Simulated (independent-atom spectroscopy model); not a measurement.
ZnCu₂GeS₄: photoelectron survey

Material: ZnCu₂GeS₄, density 4.443 g/cm³ (from a DFT-relaxed cell). Simulated without chemical shifts from Dirac-Slater cross sections, dipole angular factors and TPP-2M paths; analyser transmission is flat. The TPP-2M gap parameter is set to 0, which shortens the paths if the solid is an insulator. At this photon energy non-dipole terms are ignored and TPP-2M is extrapolated. Listed are full shells bound by more than 14 eV, with kinetic energy above 150 eV and area above 1 % of the strongest (a doublet is listed only if both partners pass the cuts on binding and kinetic energy, and then whole if its stronger partner passes 1 %); Auger lines and the 2s levels of N, O and F are left out, and shallow levels are bands in real solids.

Conditions: photon energy 9251.7 eV, 90° between source and analyser.

```
binding energy (eV)  assignment  relative intensity
               75.1    Cu 3p3/2                 1.9
               77.3    Cu 3p1/2                 1.0
               88.6    Zn 3p3/2                 1.2
               91.4    Zn 3p1/2                0.64
              120.8    Ge 3p3/2                 1.7
              122.5       Cu 3s                 5.4
              124.9    Ge 3p1/2                0.94
              139.8       Zn 3s                 3.0
              180.1       Ge 3s                 3.8
              230.9        S 2s                 8.5
              932.7    Cu 2p3/2                13.8
              952.3    Cu 2p1/2                 7.6
             1021.8    Zn 2p3/2                 8.2
             1044.9    Zn 2p1/2                 4.5
             1096.7       Cu 2s                34.0
             1196.2       Zn 2s                18.7
             1217.0    Ge 2p3/2                11.4
             1248.1    Ge 2p1/2                 6.3
             1414.6       Ge 2s                22.3
             2472.0        S 1s               100.0
             8979.0       Cu 1s                34.6
```

Problem. How do the shares of the listed intensity compare with the atomic fractions?

Solution. S: 37.5 % of the intensity, 50.0 % of the atoms; Cu: 33.9 % of the intensity, 25.0 % of the atoms; Ge: 16.0 % of the intensity, 12.5 % of the atoms; Zn: 12.5 % of the intensity, 12.5 % of the atoms. Subshell cross sections and mean free paths differ from peak to peak.
